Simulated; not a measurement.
**LiCaAlF₆, one structure, two calculations**

Cell: a structure deposited in the COD whose atoms were relaxed with PBE, the cell held.

```cif
data_LiCaAlF6
_symmetry_space_group_name_H-M 'P-31c'
_symmetry_Int_Tables_number 163
_cell_length_a 4.9960
_cell_length_b 4.9960
_cell_length_c 9.6360
_cell_angle_alpha 90.000
_cell_angle_beta 90.000
_cell_angle_gamma 120.000
loop_
_atom_site_label
_atom_site_type_symbol
_atom_site_symmetry_multiplicity
_atom_site_Wyckoff_symbol
_atom_site_fract_x
_atom_site_fract_y
_atom_site_fract_z
Li Li 2 c 0.3333 0.6667 0.2500
Ca Ca 2 b 0.0000 0.0000 0.0000
Al Al 2 d 0.6667 0.3333 0.2500
F F 12 i 0.3749 0.0268 0.1422
```

One atom of each set is listed.

First run. Method: Kohn–Sham DFT, PBE, plane waves and PAW, scalar-relativistic, 420 eV cutoff, Γ-centred 5×5×2 k-points, Fermi–Dirac smearing 0.02 eV.

```
site  V_zz (10²¹ V/m²)     η
  Ca             -0.97  0.00
  Al             0.075  0.00
   F              6.31  0.47
```

Second run. The same atoms and settings, except that the functional is r2SCAN and the cutoff is 500 eV.

Q: Given the first result, estimate the second.

A: 

```csv
site,V_zz,η,change of V_zz
Ca,-0.99,0.00,-0.02
Al,0.071,0.00,0.00
F,6.17,0.44,-0.14
```

The largest change of V_zz is on F, from 6.31 to 6.17. In per cent, |V_zz| changes by +2 on Ca, -2 on F (all sites that start above 0.5). Sites with |V_zz| of 0.02 or less aren't listed.

For the second run: With these PAW files V_zz is typically within 2 to 3 % of all-electron values, but misses above 10 % occur on Al.

Run times: two timed runs behind this (inputs of 18 atoms) took 28 s of wall time each, on one thread of Arm Neoverse V2. Launch command: `dft run input.yaml --threads 1 --pin off --max-ram 2560MiB --backend cpu --events-out ev --progress --plain --runs-dir out`. The hosts were shared with other jobs. The program was a development build.
